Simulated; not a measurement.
# Structures of FeCo: which is lowest?

Plane-wave DFT with scalar-relativistic PAW potentials, cutoff 420 eV, Γ-centred meshes chosen by cell and gap, Gaussian smearing with energies taken to zero width. Every cell was relaxed (cell and atoms) in a run of its own, within the symmetry of its start. Functional: LDA.

Relaxed structures (starts from databases or built by putting these elements on another compound's sites):
A. Pm-3m, 2 atoms in the computed cell, a = 2.764 Å; sites (symmetry × multiplicity) Fe m-3m × 1, Co m-3m × 1; start: database
B. Cmmm, 2 atoms in the computed cell, a = 2.736 Å, b = 3.936 Å, c = 3.900 Å; sites (symmetry × multiplicity) Fe mmm × 2, Co mmm × 2; start: database

Problem. Rank them by energy. Could pressure change the order?

Solution.
```csv
structure,group,E − E(lowest) (meV/atom),V (Å³/atom),gap on mesh (eV)
A,Pm-3m,0.0,10.56,0.00
B,Cmmm,29.6,10.50,0.00
```

A is lowest, 30 meV/atom under B. The two lowest differ in volume by under 3 %, too little for a first-order estimate of what pressure does to that pair (other pairs aren't weighed here); with rigid cells even 3 % in favour of the higher one would need about 15 GPa. Other structures may lie lower than all of these, and vibrations aren't counted.

Only parallel moments were tried here. Magnetic cells started from one order each; another order can shift an energy by tens of meV per atom.

Run times: of two timed runs behind this (LDA cell relaxation; inputs of 2 atoms), the shorter needed 44 s of wall time and the longer 3.2 min, on one thread of Intel Xeon 6975P-C (Granite Rapids). Launch command: `dft run input.yaml --threads 1 --pin off --max-ram 2560MiB --backend cpu --events-out ev --progress --plain --runs-dir out`. The hosts were shared with other jobs. The program was a development build.
